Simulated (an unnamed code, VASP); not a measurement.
# Cross-check of Sb31Os16 between VASP and the unnamed code

One calculation is typed for both programs; each brings its own data sets and cutoff. How far apart do they land? The structure shown is the end of the VASP relaxation below.

Method: plane waves, with VASP 6.6.1 beside it; single point at PBEsol, in the unnamed code.

### 1. Starting point

The cell holds 47 atoms: 16 Os and 31 Sb. Its edges and angles: a = 9.509 Å, b = 19.018 Å, c = 9.509 Å, α = 102.4°, β = 90.7°, γ = 140.6°. It derives from Sb2Os. Nearest the centre at fractional (0.679, 0.205, 0.588): Os14 at 2.45 Å, Os11 at 2.48 Å, Os1 at 2.79 Å, Sb17 at 3.01 Å, Sb20 at 3.02 Å, Sb26 at 3.20 Å, Sb34 at 3.61 Å, Sb39 at 3.68 Å. The cell carries charge +2.

### 2. VASP: relaxation, PBEsol

This run makes the geometry at which the two programs are then compared.

Lines of VASP's logs that name or quote its potential files are left out.

Input file INCAR:

```
SYSTEM = Sb31Os16
PREC = Normal
ENCUT = 300
EDIFF = 1E-05
NELM = 120
ISMEAR = 0
SIGMA = 0.05
LREAL = Auto
ALGO = Fast
GGA = PS
NELECT = 281
ISPIN = 2
MAGMOM = 0.6 0 0 0 0 0 0 0 0 0 0.6 0 0 0.6 0 0 0 0 0 0 0 0 0 0 0 0.6 0 0 0 0 0 0 0 0 0 0 0 0 0 0 0 0 0 0 0 0 0
LMAXMIX = 4
LORBIT = 11
LWAVE = True
LCHARG = .FALSE.
KPAR = 4
NCORE = 2
IBRION = 2
NSW = 50
ISIF = 2
EDIFFG = -0.03
POTIM = 0.4
MAXMIX = 40
ISYM = 0
```

Input file POSCAR:

```
Sb31Os16
1.0
   -5.9558204529      6.6852514912      3.2029124234
   11.9116409058    -13.3705029824      6.4058248468
    5.9558204529      6.6852514912     -3.2029124234
Os Sb
16 31
Direct
    0.4968926100      0.2492708300      0.4993032300
    0.0000000000      0.5000000000      0.5000000000
    0.0000000000      0.2500000000      0.0000000000
    0.5000000000      0.7500000000      0.5000000000
    0.0000000000      0.0000000000      0.5000000000
    0.5000000000      0.5000000000      0.0000000000
    0.0000000000      0.7500000000      0.0000000000
    0.5000000000      0.0000000000      0.0000000000
    0.0000000000      0.0000000000      0.0000000000
    0.5000000000      0.2500000000      0.0000000000
    0.5053389400      0.0035846900      0.5024080600
    0.0000000000      0.5000000000      0.0000000000
    0.5000000000      0.7500000000      0.0000000000
    0.0089815700      0.2536870100      0.4994826200
    0.5000000000      0.5000000000      0.5000000000
    0.0000000000      0.7500000000      0.5000000000
    0.1786854400      0.4547013700      0.5880881900
    0.1786854400      0.2047013700      0.0880881900
    0.6786854400      0.7047013700      0.5880881900
    0.1744453100      0.9532408200      0.5881489900
    0.6786854400      0.4547013700      0.0880881900
    0.1786854400      0.7047013700      0.0880881900
    0.6786854400      0.9547013700      0.0880881900
    0.3213145600      0.2952986300      0.4119118100
    0.8213145600      0.5452986300      0.4119118100
    0.8276029400      0.2978563900      0.9067672200
    0.3213145600      0.7952986300      0.4119118100
    0.8213145600      0.0452986300      0.4119118100
    0.3213145600      0.5452986300      0.9119118100
    0.8213145600      0.7952986300      0.9119118100
    0.3213145600      0.0452986300      0.9119118100
    0.3213145600      0.2047013700      0.7307173100
    0.8213145600      0.4547013700      0.7307173100
    0.8213145600      0.2047013700      0.2307173100
    0.3213145600      0.7047013700      0.7307173100
    0.8213145600      0.9547013700      0.7307173100
    0.3213145600      0.4547013700      0.2307173100
    0.8213145600      0.7047013700      0.2307173100
    0.3213145600      0.9547013700      0.2307173100
    0.1786854400      0.0452986300      0.2692826900
    0.6786854400      0.2952986300      0.2692826900
    0.6786854400      0.0452986300      0.7692826900
    0.1786854400      0.5452986300      0.2692826900
    0.6786854400      0.7952986300      0.2692826900
    0.1786854400      0.2952986300      0.7692826900
    0.6786854400      0.5452986300      0.7692826900
    0.1786854400      0.7952986300      0.7692826900
```

Input file KPOINTS:

```
Automatic mesh
0
Gamma
2 2 2
0 0 0
```

PAW data sets: Os and Sb (PBE family, release 64).

On the command line:

```
> mpirun -np 8 vasp_std
```

Numbers of over 12 decimals in the logs are rounded to 6 here.

What it wrote:

```text
[banner, memory and clock lines left out]
running    8 mpi-ranks, on    1 nodes
[...]
|                                                                             |
|               ----> ADVICE to this user running VASP <----                  |
|                                                                             |
|     You enforced a specific xc type in the INCAR file but a different       |
|     [... a line on the potential file left out ...]
|     I HOPE YOU KNOW WHAT YOU ARE DOING!                                     |
|                                                                             |

 LDA part: xc-table for (Slater+PW92), standard interpolation
 POSCAR, INCAR and KPOINTS ok, starting setup
[...]
entering main loop
       N       E                     dE             d eps       ncg     rms          rms(c)
DAV:   1     0.114892742526E+04    0.11489E+04   -0.76213E+04  5440   0.900E+02
DAV:   2    -0.197070343800E+03   -0.13460E+04   -0.12705E+04  5951   0.245E+02
[...]
1 F= -.35066342E+03 E0= -.35064966E+03  d E =-.350663E+03  mag=     0.0137
[... from here on, the cycles between the ionic steps are left out ...]
   2 F= -.35089235E+03 E0= -.35088078E+03  d E =-.228930E+00  mag=    -0.0109
  22 F= -.35150611E+03 E0= -.35149641E+03  d E =-.116421E+00  mag=     0.0006
  23 F= -.35151913E+03 E0= -.35150947E+03  d E =-.129444E+00  mag=     0.0004
  24 F= -.35155038E+03 E0= -.35154060E+03  d E =-.312464E-01  mag=    -0.0028
  25 F= -.35156995E+03 E0= -.35155995E+03  d E =-.508128E-01  mag=     0.0041
  26 F= -.35158190E+03 E0= -.35157181E+03  d E =-.119585E-01  mag=     0.0005
  27 F= -.35158385E+03 E0= -.35157370E+03  d E =-.139006E-01  mag=    -0.0049
  28 F= -.35158892E+03 E0= -.35157875E+03  d E =-.506930E-02  mag=    -0.0066
  29 F= -.35158974E+03 E0= -.35157957E+03  d E =-.589696E-02  mag=    -0.0116
  30 F= -.35159131E+03 E0= -.35158114E+03  d E =-.156405E-02  mag=    -0.0002
  31 F= -.35159143E+03 E0= -.35158127E+03  d E =-.168861E-02  mag=     0.0029
  32 F= -.35159193E+03 E0= -.35158180E+03  d E =-.500682E-03  mag=    -0.0061
 trial-energy change:   -0.000501  1 .order   -0.000476   -0.000733   -0.000218
 step:   2.1222(harm=  2.1222)  dis= 0.00371  next Energy=  -351.591954 (dE=-0.522E-03)
 reached required accuracy - stopping structural energy minimisation
 writing wavefunctions
```

Hardware: 8 MPI ranks of Intel Xeon 6975P-C (Granite Rapids), shared host.

OUTCAR, selected parts (step 2):

```text
  Total      -26.4341575    -26.8835669    -35.5369900      1.7050177     -0.0389140      0.5687771
  in kB      -41.5127647    -42.2185269    -55.8080470      2.6775961     -0.0611113      0.8932197
  external PRESSURE =     -46.5131129 kB  Pullay stress =       0.0000000 kB

 POSITION                                       TOTAL-FORCE (eV/Angst)
 -----------------------------------------------------------------------------------
      3.08874      3.21152      1.57892         0.003982     -0.016941      0.007029
      2.96864      3.34156      4.75229         0.002938      0.005278      0.000818
     -2.91280      3.37156      4.78693        -0.008459     -0.004936     -0.001886
      8.94885     -3.35486      4.83919        -0.001435     -0.004148     -0.000298
      2.90379      3.34739     -1.54288         0.010882     -0.010912     -0.004680
      8.93194      3.33717      1.58048        -0.003684     -0.002399     -0.001467
      8.94862    -10.01128      4.82678         0.000579      0.000550      0.003983
      2.92977     10.00294     -1.57535         0.000062      0.000983      0.008097
      5.91452      6.66975     -3.16196         0.001613      0.003757     -0.003554
      5.94125      6.68024     -0.00863        -0.006259     -0.002007      0.001732
      0.00339      6.68591      0.32738         0.002767      0.001706      0.000623
      0.00165     -0.00031      6.40094        -0.004698      0.002168     -0.002472
     11.87370     -0.00438      3.19142        -0.003202      0.005284      0.003276
      0.03000      6.69959      2.85232         0.008450      0.001072      0.000096
[...]
-----------------------------------------------------------------------------------
    total drift:                                0.061112     -0.029826     -0.085174

  FREE ENERGIE OF THE ION-ELECTRON SYSTEM (eV)
  ---------------------------------------------------
  free  energy   TOTEN  =      -351.5919327541 eV

  energy  without entropy=     -351.5716679267  energy(sigma->0) =     -351.58180034

 reached required accuracy - stopping structural energy minimisation

 magnetization (x)
# of ion       s       p       d       tot
------------------------------------------
    1       -0.000  -0.000  -0.000  -0.000
    2       -0.000  -0.000  -0.000  -0.000
    3       -0.000  -0.000  -0.000  -0.000
    4       -0.000  -0.000  -0.000  -0.000
    5       -0.000  -0.000  -0.000  -0.000
    6       -0.000  -0.000  -0.000  -0.000
    7       -0.000  -0.000  -0.000  -0.000
    8       -0.000  -0.000  -0.000  -0.000
    9       -0.000  -0.000  -0.000  -0.000
   10       -0.000  -0.000  -0.000  -0.000
   11       -0.000  -0.000  -0.001  -0.001
   12       -0.000  -0.000  -0.000  -0.000
   13       -0.000  -0.000  -0.000  -0.000
[...]
--------------------------------------------------
tot         -0.000  -0.001  -0.004  -0.005

[... 3 further parts left out ...]
[key lines of the parts left out:]
E-fermi :   8.5512
```

The cell is charged against a uniform background.

(Continued in part 2 of 2.)

[Lines on the potential files, build, host, timing and source positions are cut from VASP's logs without a mark.]

[Logs are printed without paths, hosts, clocks, repeated set-up lines and the standing remarks that a program may print on its own settings, such as how far it seeks lower states.]

[Hosts, paths, dates, database ids (printed as entryN), source tags and the programs' standing remarks are cut or masked in the printed files.]
